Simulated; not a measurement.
# ZrB: a relaxation

The task: find the equilibrium cell of ZrB.

Computed with an electronic-structure code (DFT PBEsol, scalar-relativistic, plane waves, PAW, unless a step's input says otherwise).

## Step 1: The structure to begin with

Symmetry: Fm-3m, No. 225, cubic system. The conventional cell has a = 4.650 Å, b = 4.650 Å, c = 4.650 Å, α = 90.00°, β = 90.00°, γ = 90.00°. Around Zr (site symmetry m-3m) lie 6 B at 2.33 Å. B (site symmetry m-3m) is surrounded by 6 Zr at 2.33 Å.

Structure file:

```cif
data_structure
_symmetry_space_group_name_H-M 'Fm-3m'
_symmetry_Int_Tables_number 225
_cell_length_a 4.6500
_cell_length_b 4.6500
_cell_length_c 4.6500
_cell_angle_alpha 90.000
_cell_angle_beta 90.000
_cell_angle_gamma 90.000
_cell_volume 100.54
loop_
_atom_site_label
_atom_site_type_symbol
_atom_site_symmetry_multiplicity
_atom_site_Wyckoff_symbol
_atom_site_fract_x
_atom_site_fract_y
_atom_site_fract_z
_atom_site_occupancy
Zr1 Zr 4 a 0.00000 0.00000 0.00000 1
B1 B 4 b 0.50000 0.00000 0.00000 1
```

Source of the structure: the Crystallography Open Database.

## Step 2: Probe: one point at the start

File input.yaml:

```yaml
crystal:
  lattice:
    - [0.0, 2.325, 2.325]
    - [2.325, 0.0, 2.325]
    - [2.325, 2.325, 0.0]
  atoms:
    - { symbol: Zr, position: [0.0, 0.0, 0.0] }
    - { symbol: B, position: [0.5, 0.5, 0.5] }
basis:
  ecutwfc: 420
kpoints:
  mp_grid: { grid: [6, 6, 6] }
hamiltonian:
  xc: pbesol
scf:
  occupations: { method: gaussian, width: 0.1 }
output:
  forces: true
  stress: true
  eigenvalues: true
```

Command:

```sh
$ dft run input.yaml --threads 4 --pin off --max-ram 9216MiB --backend cpu --events-out ev --progress --plain --runs-dir out
```

Log (excerpt; [...] marks lines left out):

```text
Warning: RAYON_NUM_THREADS=4 ignored (pool sized by the plan → 4); use --threads N
[...]
Pseudopotentials: kind: paw
Pseudopotential: Zr, paw, valence charge 12, recommended cutoff 420 eV (normal), Zr.paw
Pseudopotential: B, paw, valence charge 3, recommended cutoff 420 eV (normal), B.paw
Functional definition: PBEsol
[...]
Crystal: 2 atoms, lattice volume = 25.136 Å³
Basis set: ecut = 420 eV, 531 PW (Γ), exchange–correlation on 48×48×48 points (8 copies of the dense FFT grid, shifted against one another)
Bands: 12, of which v1, the nominal top of the filled ones, is band 8 counted from 1 (7 counted from 0)
Symmetry: 48 space group operations
Space group: Fm-3m (ITA 225), of the structure as read, at distance tolerance 2.9e-5 Å
k-points: 16 of 216
[...]
SCF iter   1: F=—  HF=-4281.826823 eV  |F-HF|=—  |Δ(HF+E_count)|=         —  Δρ=6.07e-3  dr2=1.07e-2  ethr=1.77e-3  ⟨swp⟩=5.0  Hψ=973  notcnv=0
[...]
SCF iter   6: F=-4281.822966 eV  HF=-4281.822966 eV  |F-HF|=1.45e-10  |Δ(HF+E_count)|=   9.04e-9  Δρ=1.27e-6  dr2=2.78e-10  ethr=1.54e-10  ⟨swp⟩=3.4  Hψ=692  notcnv=0
[...]
SCF converged after 6 iterations
Free energy (F): -4281.822966 eV
[...]
E sigma→0 (E₀):  -4281.818470 eV
Entropy (-TS):   -0.008993 eV (-4.497 meV/atom)
Fermi energy:    14.277087 eV
[...]
--- Forces (eV/Å), atoms counted from 1 ---
  atom   1  Zr    -0.00000000     0.00000000     0.00000000
  atom   2  B      0.00000000    -0.00000000    -0.00000000
[...]
--- Stress (GPa, compression-positive) ---
       29.491595       0.000000      -0.000000
       -0.000000      29.491595       0.000000
        0.000000       0.000000      29.491595
  P = ⅓ Tr σ = 29.4916 GPa (294.916 kbar)
--- Band table (eV; the first three rows and the last of 16) ---
  k-point 0: bands = ["-32.2149", "-9.9879", "-9.9879", "-9.9879", "6.1376", "16.3346", "16.3346", "16.3346", "18.1411", "18.1411", "18.2986", "18.2986"]
[...]
```

It took 0.44 s on 4 threads of AMD EPYC 7R43 (Zen 3), shared host; peak memory 0.34 GiB.

The probe gives pressure 29.5 GPa, largest force 0.00 eV/Å, gap on this mesh none (metal). With stress or forces this large, a rough relaxation on a coarse mesh goes ahead of the careful one.

## Step 3: Coarse relaxation

input.yaml, as its differences from that of step 2:

```diff
@@ -11,3 +11,3 @@
 kpoints:
-  mp_grid: { grid: [6, 6, 6] }
+  mp_grid: { grid: [8, 8, 8] }
 hamiltonian:
@@ -20 +20,6 @@
   eigenvalues: true
+relax:
+  adjacent_minimum: "off"
+  f_tol: 0.05
+  max_steps: 80
+  cell: { stress_tol: 0.5 }
```

Command:

```sh
$ dft run input.yaml --threads 4 --pin off --max-ram 9216MiB --backend cpu --events-out ev --progress --plain --runs-dir out
```

Log:

```text
Warning: RAYON_NUM_THREADS=4 ignored (pool sized by the plan → 4); use --threads N
Engine: dft, x86_64-unknown-linux-gnu
[... 4 set-up lines as earlier in the session ...]
  exchange = pbesol_x
  correlation = pbesol_c
Crystal: 2 atoms, lattice volume = 25.136 Å³
Basis set: ecut = 420 eV, 531 PW (Γ), exchange–correlation on 48×48×48 points (8 copies of the dense FFT grid, shifted against one another)
Bands: 12, of which v1, the nominal top of the filled ones, is band 8 counted from 1 (7 counted from 0)
[... 2 set-up lines as earlier in the session ...]
k-points: 29 of 512
Non-local potential: Zr, projectors of the file, l = 0: 3, l = 1: 2, l = 2: 2, l = 3: 2
Non-local potential: B, projectors of the file, l = 0: 2, l = 1: 2, l = 2: 1
PAW form: soft (Blöchl's): semilocal exchange-correlation on the pseudo side does not see the compensation charge
PAW frozen core: Zr, regenerated for the run's functional, and the local potential with it (the file was generated under x = pbe(κ = 0.804, μ = 0.2195149727645171), c = pbe(β = 0.06672455060314922))
PAW frozen core: B, regenerated for the run's functional, and the local potential with it (the file was generated under x = pbe(κ = 0.804, μ = 0.2195149727645171), c = pbe(β = 0.06672455060314922))
PAW one-centre angular grid: Zr, 590 points (default); XC on 64 Gauss nodes
PAW one-centre angular grid: B, 110 points (default); XC on 64 Gauss nodes
Initial density: superposition of atomic densities (neutral atoms: chi_scale 0, normalization atom), corrected by the library's trained network
Initial wavefunctions: pseudopotential atomic-orbital guess
Functional: x = pbesol(κ = 0.804, μ = 0.12345679012345678), c = pbesol(β = 0.046)
SCF iter   1: F=—  HF=-4281.807538 eV  |F-HF|=—  |Δ(HF+E_count)|=         —  Δρ=6.05e-3  dr2=1.07e-2  ethr=1.77e-3  ⟨swp⟩=5.0  Hψ=1752  notcnv=0
preconditioner: auto → none  [metal: Δε(μ)=0.006 eV  Ē_g=18.300 eV  σ=0.100 eV  W_gap=0.04  n_scr=8 (ndim 8)  ℏωp=26.7 eV  f_vac=0.000  D(μ)=1.60/eV (n_scr^D=14)  sad-step TF]
SCF iter   2: F=—  HF=-4281.805205 eV  |F-HF|=—  |Δ(HF+E_count)|=   2.33e-3  Δρ=3.74e-3  dr2=4.21e-3  ethr=7.11e-5  ⟨swp⟩=1.0  Hψ=580  notcnv=0
SCF iter   3: F=—  HF=-4281.803875 eV  |F-HF|=—  |Δ(HF+E_count)|=   1.33e-3  Δρ=4.23e-4  dr2=2.80e-5  ethr=2.81e-5  ⟨swp⟩=2.0  Hψ=421  notcnv=0
SCF iter   4: F=—  HF=-4281.803864 eV  |F-HF|=—  |Δ(HF+E_count)|=   1.08e-5  Δρ=1.02e-4  dr2=9.59e-7  ethr=1.87e-7  ⟨swp⟩=2.0  Hψ=527  notcnv=0
iter 5 did not close the SCF: its close was put off for the readings that it lacked (scf_convergence_deferred on its scf_iter line)
SCF iter   5: F=-4281.803864 eV  HF=-4281.803864 eV  |F-HF|=5.28e-8  |Δ(HF+E_count)|=   2.84e-8  Δρ=2.21e-5  dr2=8.10e-8  ethr=6.39e-9  ⟨swp⟩=2.7  Hψ=555  notcnv=0
SCF iter   6: F=-4281.803864 eV  HF=-4281.803864 eV  |F-HF|=1.31e-9  |Δ(HF+E_count)|=   3.36e-8  Δρ=4.06e-6  dr2=2.16e-9  ethr=5.40e-10  ⟨swp⟩=3.0  Hψ=1395  notcnv=0
SCF 1 converged in 6 iterations: F = -4281.803864 eV  dr2 = 2.16e-9
relax step   1: F+E_penalty+E_count = -4281.80386371 eV  Δ(F+E_penalty+E_count) = +0.000e0 eV  max|allowed force component| = 2.465e-30 eV/Å  Δτ_max = 0.0000 Å  P = +29.580 GPa  Ω = 25.136 Å³  (6 SCF iters, dr2 threshold 1.00e-7 eV, accepted)
Crystal: 2 atoms, lattice volume = 28.994 Å³
Basis set: ecut = 420 eV, 537 PW (Γ), exchange–correlation on 48×48×48 points (8 copies of the dense FFT grid, shifted against one another)
Initial density: handed on by an earlier stage of this run
Initial wavefunctions: those handed on with the density
iter 1 solved again at ethr=4.65e-4 eV; its pass at ethr=3.10e-3 eV (dr2=6.98e-2 eV) is discarded
SCF iter   1: F=—  HF=-4282.119629 eV  |F-HF|=—  |Δ(HF+E_count)|=         —  Δρ=1.25e-2  dr2=7.12e-2  ethr=4.65e-4  ⟨swp⟩=1.0  Hψ=2421  notcnv=0
preconditioner: auto → none  [metal: Δε(μ)=0.044 eV  Ē_g=7.120 eV  σ=0.100 eV  W_gap=0.25  n_scr=8 (ndim 8)  ℏωp=18.2 eV  f_vac=0.000  D(μ)=1.72/eV (n_scr^D=14)]
SCF iter   2: F=—  HF=-4282.101069 eV  |F-HF|=—  |Δ(HF+E_count)|=   1.86e-2  Δρ=4.11e-3  dr2=7.30e-3  ethr=4.65e-4  ⟨swp⟩=2.0  Hψ=531  notcnv=0
SCF iter   3: F=—  HF=-4282.099104 eV  |F-HF|=—  |Δ(HF+E_count)|=   1.97e-3  Δρ=4.61e-4  dr2=3.39e-5  ethr=4.87e-5  ⟨swp⟩=2.0  Hψ=430  notcnv=0
SCF iter   4: F=—  HF=-4282.099113 eV  |F-HF|=—  |Δ(HF+E_count)|=   9.06e-6  Δρ=3.29e-5  dr2=1.56e-7  ethr=2.26e-7  ⟨swp⟩=1.9  Hψ=438  notcnv=0
iter 5 did not close the SCF: its close was put off for the readings that it lacked (scf_convergence_deferred on its scf_iter line)
SCF iter   5: F=-4282.099113 eV  HF=-4282.099113 eV  |F-HF|=4.73e-10  |Δ(HF+E_count)|=   8.90e-8  Δρ=6.91e-6  dr2=4.92e-9  ethr=1.04e-9  ⟨swp⟩=2.2  Hψ=537  notcnv=0
SCF iter   6: F=-4282.099113 eV  HF=-4282.099113 eV  |F-HF|=2.30e-10  |Δ(HF+E_count)|=   1.38e-9  Δρ=8.83e-7  dr2=2.70e-10  ethr=3.28e-11  ⟨swp⟩=1.8  Hψ=1025  notcnv=0
SCF 2 converged in 6 iterations: F = -4282.099113 eV  dr2 = 2.70e-10
relax step   2: F+E_penalty+E_count = -4282.09911337 eV  Δ(F+E_penalty+E_count) = -2.952e-1 eV  max|allowed force component| = 1.545e-30 eV/Å  Δτ_max = 0.0000 Å  P = -1.510 GPa  Ω = 28.994 Å³  energy of the carried Pulay correction = -2.064e-3 eV  (6 SCF iters, dr2 threshold 2.00e-7 eV, accepted)
Crystal: 2 atoms, lattice volume = 28.780 Å³
iter 1 solved again at ethr=1.36e-6 eV; its pass at ethr=3.10e-3 eV (dr2=2.04e-4 eV) is discarded
SCF iter   1: F=—  HF=-4282.100461 eV  |F-HF|=—  |Δ(HF+E_count)|=         —  Δρ=6.10e-4  dr2=1.67e-4  ethr=1.36e-6  ⟨swp⟩=1.8  Hψ=2205  notcnv=0
preconditioner: auto → none  [insulator: Δε(μ)=0.097 eV  Ē_g=7.227 eV  σ=0.100 eV  W_gap=0.51  n_scr=8 (ndim 8)  ℏωp=18.3 eV  f_vac=0.000  D(μ)=1.47/eV (n_scr^D=14)  ε∞_Penn≈7.4]
SCF iter   2: F=—  HF=-4282.100419 eV  |F-HF|=—  |Δ(HF+E_count)|=   4.24e-5  Δρ=2.10e-4  dr2=1.97e-5  ethr=1.11e-6  ⟨swp⟩=2.0  Hψ=443  notcnv=0
SCF iter   3: F=—  HF=-4282.100413 eV  |F-HF|=—  |Δ(HF+E_count)|=   6.00e-6  Δρ=5.70e-5  dr2=6.33e-7  ethr=1.32e-7  ⟨swp⟩=2.1  Hψ=444  notcnv=0
SCF iter   4: F=-4282.100413 eV  HF=-4282.100413 eV  |F-HF|=2.64e-9  |Δ(HF+E_count)|=   3.44e-9  Δρ=1.19e-5  dr2=1.38e-8  ethr=1.33e-9  ⟨swp⟩=5.0  Hψ=1637  notcnv=0
SCF 3 converged in 4 iterations: F = -4282.100413 eV  dr2 = 1.38e-8
relax step   3: F+E_penalty+E_count = -4282.10041260 eV  Δ(F+E_penalty+E_count) = -1.299e-3 eV  max|allowed force component| = 1.216e-30 eV/Å  Δτ_max = 0.0000 Å  P = -0.264 GPa  Ω = 28.780 Å³  energy of the carried Pulay correction = -1.957e-3 eV  (4 SCF iters, dr2 threshold 2.00e-7 eV, accepted)
Initial wavefunctions: pseudopotential atomic-orbital guess (no wavefunctions were taken with the density)
iter 1 solved again at ethr=5.29e-8 eV; its pass at ethr=3.10e-3 eV (dr2=7.94e-6 eV) is discarded
SCF iter   1: F=—  HF=-4282.103636 eV  |F-HF|=—  |Δ(HF+E_count)|=         —  Δρ=2.53e-4  dr2=2.28e-6  ethr=5.29e-8  ⟨swp⟩=3.0  Hψ=2733  notcnv=0
preconditioner: auto → none  [insulator: Δε(μ)=0.098 eV  Ē_g=7.224 eV  σ=0.100 eV  W_gap=0.51  n_scr=8 (ndim 8)  ℏωp=18.3 eV  f_vac=0.000  D(μ)=1.48/eV (n_scr^D=14)  ε∞_Penn≈7.4]
SCF iter   2: F=—  HF=-4282.103641 eV  |F-HF|=—  |Δ(HF+E_count)|=   5.09e-6  Δρ=1.29e-4  dr2=5.93e-7  ethr=1.52e-8  ⟨swp⟩=2.0  Hψ=437  notcnv=0
SCF iter   3: F=—  HF=-4282.103643 eV  |F-HF|=—  |Δ(HF+E_count)|=   1.61e-6  Δρ=4.91e-5  dr2=1.13e-7  ethr=3.95e-9  ⟨swp⟩=2.2  Hψ=438  notcnv=0
SCF iter   4: F=-4282.103643 eV  HF=-4282.103643 eV  |F-HF|=5.55e-11  |Δ(HF+E_count)|=   2.63e-7  Δρ=2.50e-6  dr2=5.68e-10  ethr=1.33e-11  ⟨swp⟩=3.1  Hψ=1368  notcnv=0
SCF 4 converged in 4 iterations: F = -4282.103643 eV  dr2 = 5.68e-10
relax step   4: F+E_penalty+E_count = -4282.10364323 eV  Δ(F+E_penalty+E_count) = -3.231e-3 eV  max|allowed force component| = 1.282e-30 eV/Å  Δτ_max = 0.0000 Å  P = -0.143 GPa  Ω = 28.780 Å³  stress off target by 1.43e-1 GPa  SCF on the basis re-selected at this cell (its energy is not comparable with the rows above)  (4 SCF iters)
basis re-selected at this cell: Δ(F+E_penalty+E_count) = -3.231e-3 eV, ΔP = +0.121 GPa vs the last step (what re-selecting the basis moved, of the pressure what is left beyond the Pulay correction that the steps carried, after the strain that the cell walked since its last selection, with what the two solves' SCF thresholds leave and, on support functions, any second-order correction that the steps lacked; it is no measure of the basis error at this ecutwfc). This SCF's stress stands 1.43e-1 GPa from its target on what of the cell is left free (relax.cell.stress_tol is 5.00e-1 GPa) and its largest allowed force component is 1.28e-30 eV/Å (relax.f_tol is 5.00e-2 eV/Å): within both
SCF converged after 4 iterations
Free energy (F): -4282.103643 eV
Harris-Foulkes:  -4282.103643 eV  (|F-HF|=5.55e-11)
Internal energy: -4282.096232 eV  (E = F + TS)
E sigma→0 (E₀):  -4282.099938 eV
Entropy (-TS):   -0.007411 eV (-3.706 meV/atom)
Fermi energy:    12.430529 eV
--- Per-component energies (eV) ---
  E_band       = -77.697235
  E_kinetic    = 379.698443
  E_local      = -628.079212  (includes V_loc(G=0)·N_el)
  E_nonlocal   = 93.403079
  E_hartree    = 194.936790
  E_xc         = -192.581002
  E_vxc        = -228.629027  (∫ρ·V_xc dr)
  E_paw        = -2975.310655  (= ΣΔE_a)
  E_vpaw       = -83.964027  (= ΣTr[D̂ρ^β])
  E_aug_tail   = 0.000022  (compensation charges beyond the density's cutoff)
  E_ewald      = -1154.344127
  E_core_change = 0.180431  (= ΣΔE_core)
  E_smearing   = -0.007411  (= −TS)
  E_closure    = -0.000000  (closes the sum)
  Σ components = -4282.103643   (vs F -4282.103643, Δ=0.00e0)
--- Forces (eV/Å), atoms counted from 1 ---
  atom   1  Zr    -0.00000000     0.00000000     0.00000000
  atom   2  B      0.00000000    -0.00000000     0.00000000
  max |Σ_I F_I| component: 1.91e-30 eV/Å
--- Stress (GPa, compression-positive) ---
       -0.143218      -0.000000       0.000000
       -0.000000      -0.143218      -0.000000
       -0.000000      -0.000000      -0.143218
  P = ⅓ Tr σ = -0.1432 GPa (-1.432 kbar)
--- Band table (eV; the first three rows and the last of 29) ---
  k-point 0: bands = ["-34.8540", "-12.7016", "-12.7016", "-12.7016", "4.3269", "14.1424", "14.1424", "14.1424", "15.6199", "15.6199", "15.9244", "15.9244"]
  k-point 1: bands = ["-34.8444", "-12.7937", "-12.7109", "-12.7109", "4.6828", "13.1682", "13.6341", "13.6341", "14.7594", "14.7594", "16.3021", "18.0033"]
  k-point 2: bands = ["-34.8212", "-13.0093", "-12.7331", "-12.7331", "5.6483", "11.5367", "12.3404", "12.3404", "15.5529", "15.5529", "16.7779", "20.4821"]
  k-point 28: bands = ["-34.7660", "-13.0784", "-13.0784", "-12.9178", "7.0775", "11.3339", "11.3339", "11.5037", "16.9549", "16.9549", "18.3014", "19.4246"]
--- Relaxed structure (3 steps of the walk, 3 accepted, 1 SCFs on fresh bases) ---
  F+E_penalty+E_count = -4282.10364323 eV   max|allowed force component| = 1.282e-30 eV/Å   (the final SCF, on the basis selected at the relaxed cell)
  cell:  # Å, volume = 28.7800 Å³
    - [-1.4012273090462873e-34, 2.432317712356228, 2.432317712356228]
    - [2.432317712356228, -6.369215041119487e-34, 2.432317712356228]
    - [2.432317712356228, 2.432317712356228, -8.78951675674489e-34]
  atoms:
    - { symbol: Zr, position: [1.7257436777675928e-36, -2.0708924133197044e-35, -1.8909810323902284e-48] }
    - { symbol: B, position: [0.5, 0.5, 0.5] }
```

Run time: 1.3 s. Hardware: 4 threads of AMD EPYC 7R43 (Zen 3), shared host; peak memory 0.36 GiB.

The steps of the relaxation:

```
step  E - E(step 1) (eV/cell)  largest force component (eV/Å)  pressure (GPa)  volume (Å³)
   1                   0.0000                          0.0000           29.58        25.14
   2                  -0.2952                          0.0000           -1.51        28.99
   3                  -0.2965                          0.0000           -0.26        28.78
   4                  -0.2998                          0.0000           -0.14        28.78
```

Step 1 is the start. Step 4 repeats the geometry before it on a plane-wave basis chosen anew for that cell, so its energy need not be comparable with the rows above.

Lengths and angles in the start's conventional setting:

|  | before | after | change |
| --- | --- | --- | --- |
| a (Å) | 4.650 | 4.865 | +4.6 % |
| b (Å) | 4.650 | 4.865 | +4.6 % |
| c (Å) | 4.650 | 4.865 | +4.6 % |
| volume (Å³/atom) | 12.57 | 14.39 | +14.5 % |
| shortest distance (Å) | 2.325 | 2.432 | +4.6 % |
| space group (0.01 Å) | Fm-3m | Fm-3m | same |

The run keeps the 48 symmetry operations of the start, so it could not have lowered the symmetry.

## Step 4: The relaxation

File input.yaml:

```yaml
crystal:
  lattice:
    - [0.0, 2.4323177124, 2.4323177124]
    - [2.4323177124, 0.0, 2.4323177124]
    - [2.4323177124, 2.4323177124, 0.0]
  atoms:
    - { symbol: Zr, position: [0.0, 0.0, 0.0] }
    - { symbol: B, position: [0.5, 0.5, 0.5] }
basis:
  ecutwfc: 420
kpoints:
  mp_grid: { grid: [14, 14, 14] }
hamiltonian:
  xc: pbesol
scf:
  occupations: { method: gaussian, width: 0.1 }
output:
  forces: true
  stress: true
  eigenvalues: true
relax:
  adjacent_minimum: "off"
  f_tol: 0.005
  max_steps: 80
  cell: { stress_tol: 0.05 }
```

Command:

```sh
$ dft run input.yaml --threads 4 --pin off --max-ram 9216MiB --backend cpu --events-out ev --progress --plain --runs-dir out
```

Log (excerpt; [...] marks lines left out):

```text
Warning: RAYON_NUM_THREADS=4 ignored (pool sized by the plan → 4); use --threads N
[...]
[... 4 set-up lines as earlier in the session ...]
[...]
Crystal: 2 atoms, lattice volume = 28.780 Å³
Basis set: ecut = 420 eV, 537 PW (Γ), exchange–correlation on 48×48×48 points (8 copies of the dense FFT grid, shifted against one another)
Bands: 12, of which v1, the nominal top of the filled ones, is band 8 counted from 1 (7 counted from 0)
[... 1 set-up line as earlier in the session ...]
Space group: Fm-3m (ITA 225), of the structure as read, at distance tolerance 3.1e-5 Å
k-points: 104 of 2744
[...]
SCF iter   1: F=—  HF=-4282.111533 eV  |F-HF|=—  |Δ(HF+E_count)|=         —  Δρ=4.41e-3  dr2=6.52e-3  ethr=1.77e-3  ⟨swp⟩=4.9  Hψ=6239  notcnv=0
[...]
       -0.001467      -0.000000      -0.000000
       -0.000000      -0.001467      -0.000000
       -0.000000      -0.000000      -0.001467
  P = ⅓ Tr σ = -0.0015 GPa (-0.015 kbar)
--- Band table (eV; the first three rows and the last of 104) ---
  k-point 0: bands = ["-34.8242", "-12.6714", "-12.6714", "-12.6714", "4.3425", "14.1667", "14.1667", "14.1667", "15.6469", "15.6469", "15.9434", "15.9434"]
[...]
--- Relaxed structure (3 steps of the walk, 2 accepted, 1 SCFs on fresh bases) ---
  F+E_penalty+E_count = -4282.10907277 eV   max|allowed force component| = 5.259e-30 eV/Å   (the final SCF, on the basis selected at the relaxed cell)
  cell:  # Å, volume = 28.7369 Å³
    - [-2.2929174148030154e-34, 2.4311025528816783, 2.4311025528816783]
    - [2.4311025528816783, 3.5667604230269127e-34, 2.4311025528816783]
    - [2.4311025528816783, 2.4311025528816783, -3.3119918213821335e-34]
  atoms:
    - { symbol: Zr, position: [1.9222638455844843e-48, -1.9222638455844843e-48, -2.0160328136617765e-48] }
    - { symbol: B, position: [0.49999999999999994, 0.49999999999999994, 0.49999999999999994] }
```

Run time: 2.6 s. Hardware: 4 threads of AMD EPYC 7R43 (Zen 3), shared host; peak memory 0.41 GiB.

Relaxation path:

| step | energy from step 1 (eV/cell) | largest force component (eV/Å) | pressure (GPa) | volume (Å³) |
| --- | --- | --- | --- | --- |
| 1 | 0.0000 | 0.0000 | -0.25 | 28.78 |
| 2 | 0.0000 | 0.0000 | 0.27 | 28.69 |
| 3 | -0.0001 | 0.0000 | 0.00 | 28.74 |
| 4 | 0.0000 | 0.0000 | 0.00 | 28.74 |

Step 1 is the start. Step 4 repeats the geometry before it on a plane-wave basis chosen anew for that cell, so its energy need not be comparable with the rows above. Step 2 was tried and not accepted.

Lengths and angles in the start's conventional setting:

|  | before | after | change |
| --- | --- | --- | --- |
| a (Å) | 4.865 | 4.862 | 0.0 % |
| b (Å) | 4.865 | 4.862 | 0.0 % |
| c (Å) | 4.865 | 4.862 | 0.0 % |
| volume (Å³/atom) | 14.39 | 14.37 | -0.1 % |
| shortest distance (Å) | 2.432 | 2.431 | 0.0 % |
| space group (0.01 Å) | Fm-3m | Fm-3m | same |

The run keeps the 48 symmetry operations of the start, so it could not have lowered the symmetry.

## Step 5: What came out

```
                                                               quantity                                                                      value
                                            relaxed cell (conventional)  a = 4.862 Å, b = 4.862 Å, c = 4.862 Å, α = 90.00°, β = 90.00°, γ = 90.00°
                                                   space group (0.01 Å)                                                            Fm-3m (No. 225)
                                                                 volume                                                              14.37 Å³/atom
formation energy (elements from runs with the same settings, not shown)                                                              -0.40 eV/atom
                                                        gap on the mesh                                                               none (metal)
```

Relaxation raised the volume by 14.3 %. A change this large, from a start under high stress, points beyond the functional: the entry may be disordered, lack atoms or hold sites in another order than in this ordered cell, or the electronic state differs.
